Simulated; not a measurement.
# Cu3Ge (P-6m2): a series of runs

One crystal, Cu3Ge, is run at these levels: PBEsol; tasks: phonons, elastic constants.

Everything below comes from runs of the program. Logs are shortened: lines on timing, memory, paths and dates and some standing lists are left out, and cuts for length are marked.

## 1. The structure

Symmetry: P-6m2, No. 187, hexagonal system. The conventional cell has a = 2.728 Å, b = 2.728 Å, c = 8.269 Å, α = 90.00°, β = 90.00°, γ = 120.00°. Ge (site symmetry -6m2) is surrounded by 6 Cu at 2.65 Å and 6 Ge at 2.73 Å. Around Cu (site symmetry 3m) lie 9 Cu at 2.55 to 2.73 Å and 3 Ge at 2.65 Å. Cu (site symmetry -6m2) is surrounded by 12 Cu at 2.55 to 2.73 Å.

The cell comes from a database or a generator and needn't be the stable form of this composition.

## 2. Phonons, PBEsol

The input, input.yaml:

```yaml
crystal:
  lattice:
    - [2.7283738311, 0.0, 0.0]
    - [-1.3641869156, 2.3628410488, 0.0]
    - [0.0, 0.0, 8.269485]
  atoms:
    - { symbol: Ge, position: [0.0, 0.0, 0.0] }
    - { symbol: Cu, position: [0.6666666667, 0.3333333333, 0.257692] }
    - { symbol: Cu, position: [0.6666666667, 0.3333333333, 0.742308] }
    - { symbol: Cu, position: [0.0, 0.0, 0.5] }
hamiltonian:
  xc: pbesol
  pseudopotentials: { kind: paw }
kpoints:
  mp_grid: { grid: [10, 10, 4] }
scf:
  occupations: { method: fermi_dirac, width: 0.05 }
phonons:
  method: dfpt
```

Potentials or basis: built-in PAW.

Launch:

```sh
dft run input.yaml --threads 2 --pin off --max-ram 5632MiB --backend cpu --events-out ev --progress --plain --runs-dir out
```

What it wrote:

```text
Warning: RAYON_NUM_THREADS=2 ignored (pool sized by the plan → 2); use --threads N
Engine: dft, aarch64-unknown-linux-gnu
Pseudopotentials: kind: paw
Pseudopotential: Ge, paw, valence charge 14, recommended cutoff 420 eV (normal), Ge.paw
Pseudopotential: Cu, paw, valence charge 19, recommended cutoff 420 eV (normal), Cu.paw
Functional definition: PBEsol
  exchange = pbesol_x
  correlation = pbesol_c
Crystal: 4 atoms, lattice volume = 53.311 Å³
Basis set: ecut = 420 eV, 1041 PW (Γ), exchange–correlation on 40×40×120 points (8 copies of the dense FFT grid, shifted against one another)
Bands: 43, of which v1, the nominal top of the filled ones, is band 36 counted from 1 (35 counted from 0)
Symmetry: 12 space group operations
k-points: 117 of 400 (irreducible under 2 space group operations, time reversal used)
Non-local potential: Ge, projectors of the file, l = 0: 2, l = 1: 2, l = 2: 3, l = 3: 1
Non-local potential: Cu, projectors of the file, l = 0: 3, l = 1: 2, l = 2: 3, l = 3: 1
PAW form: soft (Blöchl's): semilocal exchange-correlation on the pseudo side does not see the compensation charge
PAW frozen core: Ge, regenerated for the run's functional, and the local potential with it (the file was generated under x = pbe(κ = 0.804, μ = 0.2195149727645171), c = pbe(β = 0.06672455060314922))
PAW frozen core: Cu, regenerated for the run's functional, and the local potential with it (the file was generated under x = pbe(κ = 0.804, μ = 0.2195149727645171), c = pbe(β = 0.06672455060314922))
PAW one-centre angular grid: Ge, 590 points (default); XC on 64 Gauss nodes
PAW one-centre angular grid: Cu, 590 points (default); XC on 64 Gauss nodes
Initial density: superposition of atomic densities (neutral atoms: chi_scale 0, normalization atom), corrected by the library's trained network
Initial wavefunctions: pseudopotential atomic-orbital guess
Functional: x = pbesol(κ = 0.804, μ = 0.12345679012345678), c = pbesol(β = 0.046)
SCF iter   1: F=—  HF=-24019.265637 eV  |F-HF|=—  |Δ(HF+E_count)|=         —  Δρ=1.40e-2  dr2=5.44e-2  ethr=1.77e-3  ⟨swp⟩=5.6  Hψ=16505  notcnv=0  defer=43
preconditioner: auto → Kerker (q_TF=auto, 2.862 Å⁻¹)  [metal: Δε(μ)=0.035 eV  Ē_g=13.885 eV  σ=0.050 eV  W_gap=0.17  n_scr=24 (ndim 8)  ℏωp=34.9 eV  f_vac=0.000  D(μ)=2.12/eV (n_scr^D=12)]
SCF iter   2: F=—  HF=-24019.253259 eV  |F-HF|=—  |Δ(HF+E_count)|=   1.24e-2  Δρ=1.61e-3  dr2=4.27e-3  ethr=7.66e-5  ⟨swp⟩=2.0  Hψ=8491  notcnv=0  defer=238
SCF iter   3: F=—  HF=-24019.252591 eV  |F-HF|=—  |Δ(HF+E_count)|=   6.67e-4  Δρ=1.54e-3  dr2=2.92e-3  ethr=6.01e-6  ⟨swp⟩=1.0  Hψ=4793  notcnv=0  defer=238
SCF iter   4: F=—  HF=-24019.252102 eV  |F-HF|=—  |Δ(HF+E_count)|=   4.89e-4  Δρ=4.63e-4  dr2=1.03e-3  ethr=4.12e-6  ⟨swp⟩=1.0  Hψ=4793  notcnv=0  defer=238
SCF iter   5: F=—  HF=-24019.251950 eV  |F-HF|=—  |Δ(HF+E_count)|=   1.52e-4  Δρ=2.17e-4  dr2=1.59e-4  ethr=1.44e-6  ⟨swp⟩=1.2  Hψ=4896  notcnv=0  defer=238
SCF iter   6: F=—  HF=-24019.251928 eV  |F-HF|=—  |Δ(HF+E_count)|=   2.21e-5  Δρ=1.42e-4  dr2=8.57e-6  ethr=2.23e-7  ⟨swp⟩=2.5  Hψ=7284  notcnv=0  defer=238
SCF iter   7: F=—  HF=-24019.251931 eV  |F-HF|=—  |Δ(HF+E_count)|=   2.38e-6  Δρ=5.58e-5  dr2=2.68e-6  ethr=1.21e-8  ⟨swp⟩=2.0  Hψ=7557  notcnv=0  defer=238
SCF iter   8: F=—  HF=-24019.251923 eV  |F-HF|=—  |Δ(HF+E_count)|=   7.93e-6  Δρ=1.61e-5  dr2=2.00e-7  ethr=3.78e-9  ⟨swp⟩=2.3  Hψ=6779  notcnv=0  defer=238
SCF iter   9: F=—  HF=-24019.251923 eV  |F-HF|=—  |Δ(HF+E_count)|=   1.27e-8  Δρ=1.10e-5  dr2=5.86e-8  ethr=2.81e-10  ⟨swp⟩=2.0  Hψ=7517  notcnv=0  defer=238
SCF iter  10: F=—  HF=-24019.251923 eV  |F-HF|=—  |Δ(HF+E_count)|=   2.10e-8  Δρ=2.71e-6  dr2=3.43e-9  ethr=8.25e-11  ⟨swp⟩=2.0  Hψ=7537  notcnv=0  defer=238
SCF iter  11: F=—  HF=-24019.251923 eV  |F-HF|=—  |Δ(HF+E_count)|=  4.15e-10  Δρ=7.76e-7  dr2=2.61e-10  ethr=4.83e-12  ⟨swp⟩=2.0  Hψ=7900  notcnv=0  defer=238
SCF iter  12: F=—  HF=-24019.251923 eV  |F-HF|=—  |Δ(HF+E_count)|=  3.27e-11  Δρ=2.24e-7  dr2=2.22e-11  ethr=1.00e-12  ⟨swp⟩=2.2  Hψ=7726  notcnv=0  defer=238
SCF iter  13: F=-24019.251923 eV  HF=-24019.251923 eV  |F-HF|=3.64e-12  |Δ(HF+E_count)|=  3.64e-12  Δρ=1.26e-7  dr2=7.39e-12  ethr=1.00e-12  ⟨swp⟩=8.7  Hψ=24816  notcnv=0
SCF 1 converged in 13 iterations: F = -24019.251923 eV  dr2 = 7.39e-12
DFPT response loops at Γ: preconditioner auto → Kerker (q_TF=auto, 2.862 Å⁻¹) (partly filled bands, converged f_vac=0.000); β = 1.00, the filter's whole step (`scf.mixing.beta` (0.50) is not read by the response loops under this deck's `scf.mixing.preconditioner`; to damp them name `kerker` or `kerker_dos`, under which they read `scf.mixing.beta`, and type it under 1.00, their step now; both keys bind the ground state too); Broyden in place of MSR1
SCF converged after 13 iterations
Free energy (F): -24019.251923 eV
Harris-Foulkes:  -24019.251923 eV  (|F-HF|=3.64e-12)
Internal energy: -24019.236111 eV  (E = F + TS)
E sigma→0 (E₀):  -24019.244017 eV
Entropy (-TS):   -0.015812 eV (-3.953 meV/atom)
Fermi energy:    15.205261 eV
--- Per-component energies (eV) ---
  E_band       = -1231.731706
  E_kinetic    = 1011.388299
  E_local      = -15240.914147  (includes V_loc(G=0)·N_el)
  E_nonlocal   = 1599.726010
  E_hartree    = 6738.470853
  E_xc         = -341.288122
  E_vxc        = -409.798876  (∫ρ·V_xc dr)
  E_paw        = -6862.199908  (= ΣΔE_a)
  E_vpaw       = -1669.075459  (= ΣTr[D̂ρ^β])
  E_aug_tail   = 0.001051  (compensation charges beyond the density's cutoff)
  E_ewald      = -10925.956689
  E_core_change = 1.536543  (= ΣΔE_core)
  E_smearing   = -0.015812  (= −TS)
  E_closure    = 0.000000  (closes the sum)
  Σ components = -24019.251923   (vs F -24019.251923, Δ=0.00e0)
--- Band table (eV; the first three rows and the last of 117) ---
  k-point 0: bands = ["-97.2995", "-97.2994", "-96.9012", "-54.8770", "-54.8741", "-54.7846", "-54.7846", "-54.7845", "-54.7845", "-54.4463", "-54.3957", "-54.3957", "-9.9358", "-9.9358", "-9.8973", "-9.7638", "-9.7638", "1.5608", "7.1705", "7.2773", "10.4581", "11.3684", "12.0323", "12.0323", "12.1097", "12.1097", "12.2859", "12.2859", "12.4206", "12.5251", "12.5251", "12.9409", "12.9409", "13.2484", "13.3351", "13.3351", "16.4546", "25.5495", "25.7313", "25.7313", "26.1711", "30.4589", "30.4589"]
  k-point 1: bands = ["-97.2995", "-97.2994", "-96.9012", "-54.8770", "-54.8741", "-54.7846", "-54.7846", "-54.7845", "-54.7845", "-54.4463", "-54.3957", "-54.3957", "-9.9358", "-9.9358", "-9.8973", "-9.7638", "-9.7638", "1.5663", "6.5606", "8.2195", "10.2267", "11.2916", "12.0295", "12.0295", "12.1151", "12.1151", "12.2872", "12.2872", "12.4181", "12.5173", "12.5173", "12.7278", "12.9456", "12.9456", "13.3342", "13.3342", "17.5490", "22.9327", "25.7320", "25.7320", "28.9873", "30.4750", "30.4750"]
  k-point 2: bands = ["-97.2995", "-97.2994", "-96.9012", "-54.8770", "-54.8740", "-54.7846", "-54.7846", "-54.7845", "-54.7845", "-54.4463", "-54.3957", "-54.3957", "-9.9358", "-9.9358", "-9.8973", "-9.7638", "-9.7638", "1.5719", "6.3286", "9.2786", "9.4563", "11.2089", "12.0269", "12.0269", "12.1203", "12.1203", "12.2886", "12.2886", "12.3664", "12.4487", "12.5096", "12.5096", "12.9502", "12.9502", "13.3334", "13.3334", "19.0661", "20.9942", "25.7326", "25.7326", "30.4915", "30.4915", "31.3726"]
  k-point 116: bands = ["-97.2959", "-97.2959", "-96.8977", "-54.8707", "-54.8700", "-54.8171", "-54.8163", "-54.8005", "-54.8005", "-54.4434", "-54.4264", "-54.4111", "-9.9398", "-9.8593", "-9.8207", "-9.8084", "-9.7438", "6.5171", "10.5100", "10.7694", "10.9854", "11.2402", "11.3482", "11.5641", "11.6879", "11.9250", "12.0299", "12.1444", "12.6370", "12.9449", "13.0211", "13.2027", "13.3431", "13.8878", "14.2079", "15.2315", "15.9671", "17.8193", "19.0662", "20.5707", "21.5562", "22.1269", "23.2252"]
--- Phonons (Γ-DFPT): 6 representative perturbations + reference, on 117 of 400 k-points (Σ response iterations 21) ---
  k mesh reduced under 2 symmetry operations, with k and −k counted as one. Each operation leaves every solved perturbation unchanged. A smaller set is not used because it would not reduce the number of displacements times k-points to solve
  ASR residual: 6.010e-5 → 0.000e0 eV/Å²; symmetrization residual: 3.074e-5 eV/Å²
  ASR residual per site (eV/Å²): 2.58e-5 6.01e-5 6.01e-5 4.06e-5
  Γ frequencies (cm⁻¹): 0.00 0.00 0.00 63.66 63.66 63.93 63.93 108.36 108.36 150.61 158.26 215.09
  non-analytic LO–TO correction: not included (Born effective charges unavailable; polar crystals: no LO–TO splitting at Γ)
```

It took 2.2 min on 2 threads of Arm Neoverse V1, shared host; peak memory 1.1 GiB.

Results:

```
Free energy                   : -24019.2519 eV
Band gap on the k mesh        : none (metal or under the smearing width)
Highest phonon frequency at Γ : 215 cm⁻¹
```

Phonon frequencies in cm⁻¹ (negative: imaginary):
```tsv
q point	frequencies
(0.000, 0.000, 0.000)	0 0 0 64 64 64 64 108 108 151 158 215
```

Caveat: the PAW data sets come from PBE, with cores solved anew for the run's functional, which leaves a small shift of forces and pressure.

## 3. Elastic constants, PBEsol

Changes to input.yaml since step 2:

```diff
@@ -17,3 +17,7 @@
   occupations: { method: fermi_dirac, width: 0.05 }
-phonons:
-  method: dfpt
+output:
+  forces: true
+  stress: true
+elastic:
+  mode: clamped_ion
+  stencil: two_point
```

Potentials or basis: built-in PAW.

Launch:

```sh
dft run input.yaml --threads 2 --pin off --max-ram 5632MiB --backend cpu --events-out ev --progress --plain --runs-dir out
```

Wall time 77 s (2 threads of Arm Neoverse V1, shared host); peak memory 0.5 GiB.

Results (log left out):

```
Free energy            : -24019.2519 eV
Pressure               : -5.3 GPa
Largest force          : 0.090 eV/Å
Band gap on the k mesh : none (metal or under the smearing width)
Voigt bulk modulus     : 107 GPa
```

Forces in eV/Å, atoms in the order of the input:
```
Ge   0.000  0.000  0.000
Cu   0.000  0.000  0.090
Cu   0.000  0.000 -0.090
Cu   0.000  0.000  0.000
```

Stress tensor (GPa, compression positive):
```
-5.91  0.00  0.00
 0.00 -5.91  0.00
 0.00  0.00 -4.23
```

Levels at points of the mesh, in eV from the Fermi level:
| k point | band 32 | band 33 | band 34 | band 35 | band 36 | band 37 | band 38 | band 39 | band 40 | band 41 |
| --- | --- | --- | --- | --- | --- | --- | --- | --- | --- | --- |
| (0.00, 0.00, 0.00) | -2.26 | -2.26 | -1.96 | -1.87 | -1.87 | 1.25 | 10.34 | 10.53 | 10.53 | 10.97 |
| (0.00, 0.00, -0.50) | -2.70 | -2.26 | -2.26 | -1.87 | -1.87 | 3.86 | 5.79 | 10.53 | 10.53 | 15.29 |
| (0.00, -0.50, 0.00) | -1.88 | -1.74 | -1.66 | -1.03 | -0.01 | 1.26 | 1.68 | 5.06 | 5.38 | 6.37 |
| (0.00, -0.50, -0.50) | -1.90 | -1.82 | -1.66 | -1.11 | 0.38 | 1.55 | 2.01 | 3.99 | 4.38 | 5.43 |

Elastic tensor in Voigt notation (GPa, ions clamped, in the Cartesian axes of the cell as first typed):
```
162  67  86   0   0   0
 67 162  86   0   0   0
 88  88 152   0   0   0
  0   0   0  -5   0   0
  0   0   0   0  -5   0
  0   0   0   0   0  47
```

Caveat: the cell is more than 3 GPa from zero pressure, which shifts response properties; the elastic tensor has a negative eigenvalue, so either the cell is unstable as it stands or the mesh is too thin; the PAW data sets come from PBE, with cores solved anew for the run's functional, which leaves a small shift of forces and pressure.
